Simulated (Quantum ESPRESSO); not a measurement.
# SiS2 (I-42d) in Quantum ESPRESSO: notebook

One crystal, SiS2, is run at these levels: PBEsol; tasks: single point, equation of state.

Program: Quantum ESPRESSO 7.5. These are calculated values, not measurements. Logs are shortened: lines on timing, memory, paths and dates and some standing lists are left out, and cuts for length are marked.

**1. The structure**

It takes space group I-42d (No. 122, tetragonal). The conventional cell has a = 5.559 Å, b = 5.559 Å, c = 8.674 Å, α = 90.00°, β = 90.00°, γ = 90.00°. Around S (site symmetry 2) lie 2 Si at 2.14 Å. Around Si (site symmetry -4) lie 4 S at 2.14 Å.

The cell comes from a database or a generator and needn't be the stable form of this composition.

**2. Single point, PBEsol, 21.00 Å³/atom**

The input, pw.in:

```
&CONTROL
  calculation = 'scf'
  prefix = 'pwscf'
  outdir = './tmp'
  pseudo_dir = './pseudo'
  tstress = .true.
  disk_io = 'nowf'
/
&SYSTEM
  ibrav = 0
  nat = 6
  ntyp = 2
  ecutwfc = 45
  ecutrho = 360
  nbnd = 24
  occupations = 'smearing'
  smearing = 'fd'
  degauss = 0.00367493
/
&ELECTRONS
  conv_thr = 1.2d-09
  electron_maxstep = 120
  mixing_beta = 0.5
/
ATOMIC_SPECIES
S     32.0600 s_pbesol_v1.4.uspp.F.UPF
Si    28.0850 si_pbesol_v1.uspp.F.UPF
CELL_PARAMETERS angstrom
  -2.7228719436    2.7228719436    4.2484452433
   2.7228719436   -2.7228719436    4.2484452433
   2.7228719436    2.7228719436   -4.2484452433
ATOMIC_POSITIONS crystal
S      0.6579888700    0.6250000000    0.5329888700
S      0.3750000000    0.9079888700    0.0329888700
S      0.8750000000    0.3420111300    0.9670111300
S      0.0920111300    0.1250000000    0.4670111300
Si     0.0000000000    0.0000000000    0.0000000000
Si     0.7500000000    0.2500000000    0.5000000000
K_POINTS automatic
7 7 7 0 0 0
```

Potentials or basis: GBRV 1.5 PBEsol.

Run with:

```sh
$ OMP_NUM_THREADS=1 mpirun -n 2 pw.x -nk 2 -in pw.in > pw.out
```

pw.out:

```text
This program is part of the open-source Quantum ESPRESSO suite
     for quantum simulation of materials; please cite
[... 13 lines left out ...]
     --------------------
     sticks:   dense  smooth     PW     G-vecs:    dense   smooth      PW
     Sum        3343    1677    491                98113    34623    5503

     Using Slab Decomposition

     bravais-lattice index     =            0
     lattice parameter (alat)  =      10.8355  a.u.
     unit-cell volume          =     850.2391 (a.u.)^3
     number of atoms/cell      =            6
     number of atomic types    =            2
     number of electrons       =        32.00
     number of Kohn-Sham states=           24
     kinetic-energy cutoff     =      45.0000  Ry
     charge density cutoff     =     360.0000  Ry
     scf convergence threshold =      1.2E-09
     mixing beta               =       0.5000
     number of iterations used =            8  plain     mixing
     Exchange-correlation= SLA  PW   PSX  PSC
                           (   1   4  10   8   0   0   0)

     celldm(1)=  10.835458  celldm(2)=   0.000000  celldm(3)=   0.000000
     celldm(4)=   0.000000  celldm(5)=   0.000000  celldm(6)=   0.000000

     crystal axes: (cart. coord. in units of alat)
               a(1) = (  -0.474874   0.474874   0.740938 )
               a(2) = (   0.474874  -0.474874   0.740938 )
               a(3) = (   0.474874   0.474874  -0.740938 )

     reciprocal axes: (cart. coord. in units 2 pi/alat)
               b(1) = ( -0.000000  1.052910  0.674821 )
               b(2) = (  1.052910 -0.000000  0.674821 )
               b(3) = (  1.052910  1.052910  0.000000 )

     PseudoPot. # 1 for S  read from file:
     s_pbesol_v1.4.uspp.F.UPF
     Pseudo is Ultrasoft + core correction, Zval =  6.0
     Generated by new atomic code, or converted to UPF format
     Using radial grid of  907 points,  6 beta functions with:
                l(1) =   0
                l(2) =   0
                l(3) =   1
                l(4) =   1
                l(5) =   2
                l(6) =   2
     Q(r) pseudized with  8 coefficients,  rinner =    1.300   1.300   1.300
                                                       1.300   1.300

     PseudoPot. # 2 for Si read from file:
     si_pbesol_v1.uspp.F.UPF
     Pseudo is Ultrasoft + core correction, Zval =  4.0
     Generated by new atomic code, or converted to UPF format
     Using radial grid of  899 points,  6 beta functions with:
                l(1) =   0
                l(2) =   0
                l(3) =   1
                l(4) =   1
                l(5) =   2
                l(6) =   2
     Q(r) pseudized with  8 coefficients,  rinner =    0.900   0.900   0.900
                                                       0.900   0.900

     atomic species   valence    mass     pseudopotential
     S                 6.00    32.06000     S ( 1.00)
     Si                4.00    28.08500     Si( 1.00)

      8 Sym. Ops. (no inversion) found ( 4 have fractional translation)

   Cartesian axes

     site n.     atom                  positions (alat units)
         1        S      tau(   1) = (   0.2374372   0.2687684   0.5557032  )
         2        S      tau(   2) = (   0.2687684  -0.2374372   0.9261720  )
         3        S      tau(   3) = (   0.2061061   0.7123117   0.1852344  )
         4        S      tau(   4) = (   0.2374372   0.2061061  -0.1852344  )
         5        Si     tau(   5) = (   0.0000000   0.0000000   0.0000000  )
         6        Si     tau(   6) = (  -0.0000000   0.4748745   0.3704688  )

     number of k points=    40  Fermi-Dirac smearing, width (Ry)=  0.0037
                       cart. coord. in units 2pi/alat
        k(    1) = (   0.0000000   0.0000000   0.0000000), wk =   0.0058309
        k(    2) = (   0.1504157   0.1504157   0.0000000), wk =   0.0233236
        k(    3) = (   0.3008314   0.3008314   0.0000000), wk =   0.0233236
        k(    4) = (   0.4512471   0.4512471   0.0000000), wk =   0.0233236
        k(    5) = (   0.1504157  -0.0000000   0.0964030), wk =   0.0466472
        k(    6) = (   0.3008314   0.1504157   0.0964030), wk =   0.0932945
[... 32 lines left out ...]
        k(   39) = (  -0.0000000  -0.0000000   0.5784177), wk =   0.0116618
        k(   40) = (  -0.0000000   0.9024942  -0.0000000), wk =   0.0233236

     Dense  grid:    98113 G-vectors     FFT dimensions: (  72,  72,  72)

     Smooth grid:    34623 G-vectors     FFT dimensions: (  48,  48,  48)

     Initial potential from superposition of free atoms

     starting charge      31.9986, renormalised to      32.0000
     Starting wfcs are   24 randomized atomic wfcs

     Self-consistent Calculation

     iteration #  1     ecut=    45.00 Ry     beta= 0.50
     Davidson diagonalization with overlap
     ethr =  1.00E-02,  avg # of iterations =  4.8

     Threshold (ethr) on eigenvalues was too large:
     Diagonalizing with lowered threshold

     Davidson diagonalization with overlap
     ethr =  5.50E-04,  avg # of iterations =  3.9

     total energy              =    -115.41876945 Ry
     estimated scf accuracy    <       0.18003634 Ry
[... 50 lines left out ...]
     iteration #  9     ecut=    45.00 Ry     beta= 0.50
     Davidson diagonalization with overlap
     ethr =  4.14E-11,  avg # of iterations =  3.2

     End of self-consistent calculation

          k = 0.0000 0.0000 0.0000 (  4321 PWs)   bands (ev):

   -10.4883  -7.8836  -7.8836  -7.3333  -4.5287  -1.0600  -1.0600  -0.1931
     0.0149   0.6443   2.1716   2.6485   2.6485   3.5718   3.5718   3.9422
     7.0557   8.5190   8.7216   9.9017   9.9017  10.4574  11.6455  11.6455
[... 99 lines left out ...]
    -9.5683  -9.0818  -7.9743  -7.8412  -3.2035  -2.5987  -0.4155  -0.1148
     1.0145   1.2642   2.0869   2.3242   3.3029   3.3110   3.6603   3.7406
     8.0082   8.2246   8.6385   8.9195   9.6021   9.9284  10.5759  11.1768

          k =-0.0000-0.0000 0.1928 (  4361 PWs)   bands (ev):

   -10.3870  -7.9081  -7.9081  -7.6381  -4.2304  -0.9185  -0.9185  -0.9061
     0.7747   0.7999   2.0640   2.6826   2.6826   3.4789   3.4789   3.5491
     7.4958   8.5391   8.8422   9.5045   9.5045   9.9851  11.6469  11.6469

          k = 0.4512 0.3008 0.2892 (  4354 PWs)   bands (ev):
[... 13 lines left out ...]
   -10.2148  -8.1868  -7.9377  -7.7731  -3.8932  -1.3780  -0.7902  -0.5922
     0.9612   1.2710   2.0058   2.4187   2.5738   3.1182   3.5129   3.6874
     8.0914   8.3548   8.6504   8.9391   9.3216  10.3387  11.1234  11.6024

          k =-0.0000-0.3008 0.3856 (  4322 PWs)   bands (ev):

    -9.9490  -8.6417  -7.9720  -7.7885  -3.5725  -1.6135  -0.7253  -0.3443
     1.2910   1.4884   1.6162   2.1431   2.2866   3.3658   3.7173   3.7980
     7.8812   8.3786   8.5533   8.9529   9.6924  10.5010  11.0984  11.4772

          k = 0.1504-0.1504 0.3856 (  4321 PWs)   bands (ev):
[... 7 lines left out ...]
    -9.8166  -8.8411  -8.0109  -7.7342  -3.5126  -1.6555  -0.7796  -0.1544
     1.0803   1.2367   1.8486   1.9591   2.6720   3.2946   3.7017   3.9191
     7.8797   8.2717   8.6498   9.4009   9.9324  10.6007  10.9038  11.5043

          k =-0.9025-0.3008-0.1928 (  4326 PWs)   bands (ev):

    -9.7420  -8.8637  -8.0269  -7.8625  -3.2644  -1.9458  -0.5472  -0.2144
     1.0123   1.5041   1.7580   2.0523   2.6390   3.2890   3.7086   3.9287
     7.6634   8.1593   8.4957   9.1181   9.4426  10.2377  11.1643  11.4593

          k =-0.0000 0.4512-0.0964 (  4327 PWs)   bands (ev):

   -10.0269  -8.5775  -8.0122  -7.6099  -3.7762  -1.6110  -0.9250  -0.0043
     0.7223   1.2592   1.8776   2.3151   2.8800   3.0831   3.5149   3.8262
     8.0946   8.3736   8.8670   9.2996  10.3030  10.4248  10.8680  11.9082

          k = 0.1504 0.6017-0.0964 (  4333 PWs)   bands (ev):

    -9.7262  -8.9034  -8.0495  -7.7855  -3.3350  -2.0075  -0.5581  -0.0683
     0.8041   1.2287   1.9789   2.1986   2.7602   3.2692   3.6725   3.9440
     7.8517   8.2449   8.6104   9.3425   9.7383  10.0560  10.8053  11.6268

          k =-0.7521-0.3008-0.0964 (  4342 PWs)   bands (ev):

    -9.4822  -9.1411  -8.0167  -7.9284  -2.9488  -2.4181  -0.3547  -0.1125
     0.8161   1.3178   1.8778   2.1636   3.1034   3.1589   3.7765   3.9090
     7.7637   8.1882   8.6782   9.0380   9.2666   9.6523  11.2346  11.5051

          k =-0.0000 0.3008-0.0000 (  4341 PWs)   bands (ev):

   -10.2771  -8.2297  -7.9586  -7.4645  -4.1561  -1.4592  -1.0518   0.0228
     0.5753   0.8130   2.4360   2.5499   2.5698   3.2258   3.3937   3.6768
     7.6670   8.9074   8.9648   9.4412  10.0365  10.5783  10.8784  11.9579

          k = 0.1504 0.4512-0.0000 (  4339 PWs)   bands (ev):

    -9.9866  -8.6086  -8.0186  -7.6455  -3.7090  -1.9103  -0.6745   0.0582
     0.6009   1.3078   1.9080   2.4729   2.9421   3.0221   3.5887   3.7183
     8.0301   8.4653   8.8659   9.3579   9.9095  10.4776  10.6877  11.6221

          k = 0.3008 0.6017-0.0000 (  4334 PWs)   bands (ev):

    -9.5597  -9.0752  -8.0060  -7.8678  -3.1224  -2.4987  -0.2302  -0.0335
     0.7582   1.1211   2.0145   2.2725   3.0287   3.3182   3.7502   3.8845
     8.0596   8.1235   8.8176   9.1365   9.3795   9.5009  10.8409  11.8052

          k = 0.0000 0.0000 0.3856 (  4321 PWs)   bands (ev):

   -10.0887  -8.2894  -7.9619  -7.9619  -3.5968  -1.6130  -0.5579  -0.5579
     1.0973   1.6128   1.9560   2.5102   2.5102   2.7532   3.5394   3.5394
     8.1483   8.4041   8.5678   8.5804   8.5804  10.4270  10.9195  11.8176

          k =-0.0000-0.1504 0.4820 (  4311 PWs)   bands (ev):

    -9.8403  -8.7012  -8.0031  -7.9494  -3.2451  -1.9195  -0.4286  -0.3327
     1.3383   1.7356   1.8007   2.0956   2.2957   2.9115   3.6849   3.7912
     7.7786   7.8941   8.1970   8.7258   9.2312  10.4800  10.9448  11.7134

          k =-0.0000 0.7521-0.0964 (  4309 PWs)   bands (ev):

    -9.6141  -9.0026  -8.0702  -7.8813  -3.0761  -2.0208  -0.4877  -0.1691
     1.0534   1.3187   1.9558   2.2469   2.3221   3.2962   3.5695   4.0335
     7.5002   7.9793   8.2837   9.0376   9.6086  10.3412  11.2050  11.7120

          k =-0.9025-0.1504-0.0964 (  4318 PWs)   bands (ev):

    -9.5726  -9.0316  -8.0190  -7.9839  -2.8927  -2.2433  -0.3155  -0.2078
     1.2855   1.4260   1.8635   2.0811   2.6230   2.8079   3.8131   3.8770
     7.5177   7.7561   8.1745   8.6170   9.6477  10.1966  11.2293  11.6424

          k =-0.0000 0.6017-0.0000 (  4313 PWs)   bands (ev):

    -9.7653  -8.8524  -8.0848  -7.7558  -3.3559  -1.8276  -0.7031  -0.0518
     0.8377   1.1290   2.0438   2.2210   2.6585   3.2063   3.6153   4.0074
     7.7303   8.2027   8.5257   9.4415  10.0184  10.0223  11.1358  11.5502

          k = 0.1504 0.7521-0.0000 (  4322 PWs)   bands (ev):

    -9.4662  -9.1527  -8.0614  -7.9235  -2.8750  -2.2954  -0.3617  -0.1703
     1.0031   1.1974   2.0113   2.1329   2.6958   3.2162   3.6445   4.0056
     7.5869   7.9036   8.5175   8.9223   9.5841   9.8665  11.3235  11.7869

          k =-0.0000-0.0000 0.5784 (  4310 PWs)   bands (ev):

    -9.6118  -8.9911  -8.0036  -8.0036  -2.9114  -2.2596  -0.1932  -0.1932
     1.4725   1.9450   2.0825   2.1453   2.1453   2.1515   3.8344   3.8344
     7.6609   7.7946   7.7946   7.9112   9.7873  10.5759  10.9538  11.5084

          k =-0.0000 0.9025-0.0000 (  4297 PWs)   bands (ev):

    -9.3650  -9.2614  -8.0422  -7.9782  -2.6823  -2.4441  -0.2182  -0.1440
     1.3051   1.6729   1.8074   2.1908   2.3161   2.6585   3.7856   3.9671
     7.3819   7.7618   7.8951   8.2280  10.0515  10.2892  11.2888  11.3234

     the Fermi energy is     5.1333 ev

!    total energy              =    -115.43941276 Ry
     estimated scf accuracy    <          2.7E-10 Ry
     smearing contrib. (-TS)   =      -0.00000000 Ry
     internal energy E=F+TS    =    -115.43941276 Ry

     The total energy is F=E-TS. E is the sum of the following terms:
     one-electron contribution =      -2.66099694 Ry
     hartree contribution      =      15.65288158 Ry
     xc contribution           =     -42.27182710 Ry
     ewald contribution        =     -86.15947030 Ry

     convergence has been achieved in   9 iterations

     Computing stress (Cartesian axis) and pressure

          total   stress  (Ry/bohr**3)                   (kbar)     P=       56.47
   0.00043079   0.00000000   0.00000000           63.37        0.00        0.00
   0.00000000   0.00043079   0.00000000            0.00       63.37        0.00
   0.00000000   0.00000000   0.00029006            0.00        0.00       42.67

=------------------------------------------------------------------------------=
   JOB DONE.
=------------------------------------------------------------------------------=
```

Run time: 60 s. Hardware: 2 MPI ranks of AMD EPYC 7R43 (Zen 3), shared host; peak memory 0.56 GiB.

What came out:

```
Free energy            : -1570.6332 eV
Pressure               : 5.6 GPa
Band gap on the k mesh : 3.02 eV, indirect (least direct gap 3.11 eV)
```

Caveat: an odd mesh through Γ misses points on the zone boundary, where band edges often lie.

**3. Single point, PBEsol, 21.45 Å³/atom**

pw.in: that of step 2 with these lines changed.

```diff
@@ -28,5 +28,5 @@
 CELL_PARAMETERS angstrom
-  -2.7228719436    2.7228719436    4.2484452433
-   2.7228719436   -2.7228719436    4.2484452433
-   2.7228719436    2.7228719436   -4.2484452433
+  -2.7420477299    2.7420477299    4.2783648576
+   2.7420477299   -2.7420477299    4.2783648576
+   2.7420477299    2.7420477299   -4.2783648576
 ATOMIC_POSITIONS crystal
```

Potentials or basis: GBRV 1.5 PBEsol.

Run with:

```sh
$ OMP_NUM_THREADS=1 mpirun -n 2 pw.x -nk 2 -in pw.in > pw.out
```

Wall time 59 s (2 MPI ranks of AMD EPYC 7R43 (Zen 3), shared host); peak memory 0.58 GiB.

The run converged. Its results:

* Free energy: -1570.7103 eV
* Pressure: 3.6 GPa
* Band gap on the k mesh: 3.06 eV, indirect (least direct gap 3.15 eV)

Caveat: an odd mesh through Γ misses points on the zone boundary, where band edges often lie.

**4. Single point, PBEsol, 21.89 Å³/atom**

pw.in: that of step 3 with these lines changed.

```diff
@@ -28,5 +28,5 @@
 CELL_PARAMETERS angstrom
-  -2.7420477299    2.7420477299    4.2783648576
-   2.7420477299   -2.7420477299    4.2783648576
-   2.7420477299    2.7420477299   -4.2783648576
+  -2.7609590015    2.7609590015    4.3078717545
+   2.7609590015   -2.7609590015    4.3078717545
+   2.7609590015    2.7609590015   -4.3078717545
 ATOMIC_POSITIONS crystal
```

Run with:

```sh
$ OMP_NUM_THREADS=1 mpirun -n 2 pw.x -nk 2 -in pw.in > pw.out
```

Wall time 59 s (2 MPI ranks of AMD EPYC 7R43 (Zen 3), shared host); peak memory 0.58 GiB.

The run converged. Its results:

```
Free energy            : -1570.7546 eV
Pressure               : 1.7 GPa
Band gap on the k mesh : 3.09 eV, indirect (least direct gap 3.19 eV)
```

Caveat: an odd mesh through Γ misses points on the zone boundary, where band edges often lie.

**5. Single point, PBEsol, 22.34 Å³/atom**

pw.in: that of step 4 with these lines changed.

```diff
@@ -28,5 +28,5 @@
 CELL_PARAMETERS angstrom
-  -2.7609590015    2.7609590015    4.3078717545
-   2.7609590015   -2.7609590015    4.3078717545
-   2.7609590015    2.7609590015   -4.3078717545
+  -2.7796146958    2.7796146958    4.3369798791
+   2.7796146958   -2.7796146958    4.3369798791
+   2.7796146958    2.7796146958   -4.3369798791
 ATOMIC_POSITIONS crystal
```

Run with:

```sh
$ OMP_NUM_THREADS=1 mpirun -n 2 pw.x -nk 2 -in pw.in > pw.out
```

Run time: 59 s. Hardware: 2 MPI ranks of AMD EPYC 7R43 (Zen 3), shared host; peak memory 0.58 GiB.

The run converged. Its results:

```yaml
Free_energy: -1570.7697 eV
Pressure: 0.1 GPa
Band_gap_on_the_k_mesh: 3.12 eV, indirect (least direct gap 3.22 eV)
```

Caveat: an odd mesh through Γ misses points on the zone boundary, where band edges often lie.

**6. Single point, PBEsol, 22.79 Å³/atom**

pw.in: that of step 5 with these lines changed.

```diff
@@ -28,5 +28,5 @@
 CELL_PARAMETERS angstrom
-  -2.7796146958    2.7796146958    4.3369798791
-   2.7796146958   -2.7796146958    4.3369798791
-   2.7796146958    2.7796146958   -4.3369798791
+  -2.7980232766    2.7980232766    4.3657024372
+   2.7980232766   -2.7980232766    4.3657024372
+   2.7980232766    2.7980232766   -4.3657024372
 ATOMIC_POSITIONS crystal
```

Potentials or basis: GBRV 1.5 PBEsol.

Run with:

```sh
$ OMP_NUM_THREADS=1 mpirun -n 2 pw.x -nk 2 -in pw.in > pw.out
```

Run time: 63 s. Hardware: 2 MPI ranks of AMD EPYC 7R43 (Zen 3), shared host; peak memory 0.6 GiB.

The run converged. Its results:

* Free energy: -1570.7584 eV
* Pressure: -1.4 GPa
* Band gap on the k mesh: 3.15 eV, indirect (least direct gap 3.25 eV)

Caveat: an odd mesh through Γ misses points on the zone boundary, where band edges often lie.

**7. Single point, PBEsol, 23.23 Å³/atom**

pw.in: that of step 6 with these lines changed.

```diff
@@ -28,5 +28,5 @@
 CELL_PARAMETERS angstrom
-  -2.7980232766    2.7980232766    4.3657024372
-   2.7980232766   -2.7980232766    4.3657024372
-   2.7980232766    2.7980232766   -4.3657024372
+  -2.8161927680    2.8161927680    4.3940519487
+   2.8161927680   -2.8161927680    4.3940519487
+   2.8161927680    2.8161927680   -4.3940519487
 ATOMIC_POSITIONS crystal
```

Run with:

```sh
$ OMP_NUM_THREADS=1 mpirun -n 2 pw.x -nk 2 -in pw.in > pw.out
```

Run time: 64 s. Hardware: 2 MPI ranks of AMD EPYC 7R43 (Zen 3), shared host; peak memory 0.6 GiB.

It converged, with:

| Quantity | Value |
| --- | --- |
| Free energy | -1570.7234 eV |
| Pressure | -2.7 GPa |
| Band gap on the k mesh | 3.17 eV, indirect (least direct gap 3.24 eV) |

Caveat: an odd mesh through Γ misses points on the zone boundary, where band edges often lie.

**8. Single point, PBEsol, 23.68 Å³/atom**

pw.in: that of step 7 with these lines changed.

```diff
@@ -28,5 +28,5 @@
 CELL_PARAMETERS angstrom
-  -2.8161927680    2.8161927680    4.3940519487
-   2.8161927680   -2.8161927680    4.3940519487
-   2.8161927680    2.8161927680   -4.3940519487
+  -2.8341307852    2.8341307852    4.4220402953
+   2.8341307852   -2.8341307852    4.4220402953
+   2.8341307852    2.8341307852   -4.4220402953
 ATOMIC_POSITIONS crystal
```

Run with:

```sh
$ OMP_NUM_THREADS=1 mpirun -n 2 pw.x -nk 2 -in pw.in > pw.out
```

It took 69 s on 2 MPI ranks of AMD EPYC 7R43 (Zen 3), shared host; peak memory 0.62 GiB.

It converged, with:

- Free energy: -1570.6672 eV
- Pressure: -3.9 GPa
- Band gap on the k mesh: 3.15 eV, indirect (least direct gap 3.20 eV)

Caveat: an odd mesh through Γ misses points on the zone boundary, where band edges often lie.

**9. Equation of state, PBEsol**

Potentials or basis: GBRV 1.5 PBEsol.

No new run: the results of the series are fitted here.

Results:

```yaml
Equilibrium_volume: 22.36 Å³/atom
Bulk_modulus_at_fixed_shape_and_positions: 78 GPa
Pressure_derivative_of_the_bulk_modulus: 4.4
```

Energy against volume, from the lowest point:
| volume (Å³/atom) | energy (meV/atom) |
| --- | --- |
| 20.999 | 22.74 |
| 21.446 | 9.90 |
| 21.892 | 2.51 |
| 22.339 | 0.00 |
| 22.786 | 1.88 |
| 23.233 | 7.71 |
| 23.679 | 17.07 |

Caveat: the cell was scaled at fixed shape and fractional positions, which overstates the stiffness of a crystal with free parameters, most of all of layers and chains.
